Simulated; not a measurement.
LiO: the effect of functional

The system is LiO.

```
O Li
1.0
     2.57152    0.00000    0.00000
     0.00000    2.57152    0.00000
     0.00000    0.00000    2.57152
O Li
1 1
Cartesian
  0.0000 0.0000 0.0000
  1.2858 1.2858 1.2858
```

The cell comes from a database or a generator and needn't be the stable form of this composition.

The cell isn't the ideal one: volume scaled by 1.04.

Alike in all runs:

- Program: an electronic-structure code
- Task: single point
- Potentials or basis: all-electron LAPW, scalar-relativistic
- Basis error allowed: 0.001 eV/atom
- k mesh: 10 × 10 × 10
- Occupations: fermi-dirac, width 0.05 eV
- Spin: no spin polarisation

Problem. One run gave: pressure -14.6 GPa. Which functional did it use?
A. PBEsol
B. LDA
C. r2SCAN

Solution. B.

```tsv
functional	cutoff	pressure (GPa)
LDA	231 eV (chosen from the basis error)	-14.6
PBEsol	231 eV (chosen from the basis error)	-10.2
r2SCAN	232 eV (chosen from the basis error)	-10.0
```

Caveats: an odd number of electrons without spin polarisation forces a metal; a magnetic or distorted state may lie lower.

Wall time of the runs with 2 atoms in the input: LDA single point, 3.8 s; PBEsol single point, 4.2 s; r2SCAN single point, 5.1 s. They ran on one thread of Arm Neoverse V1. The times give a sense of scale, and aren't a controlled comparison. The hosts were shared, and the program was a development build.
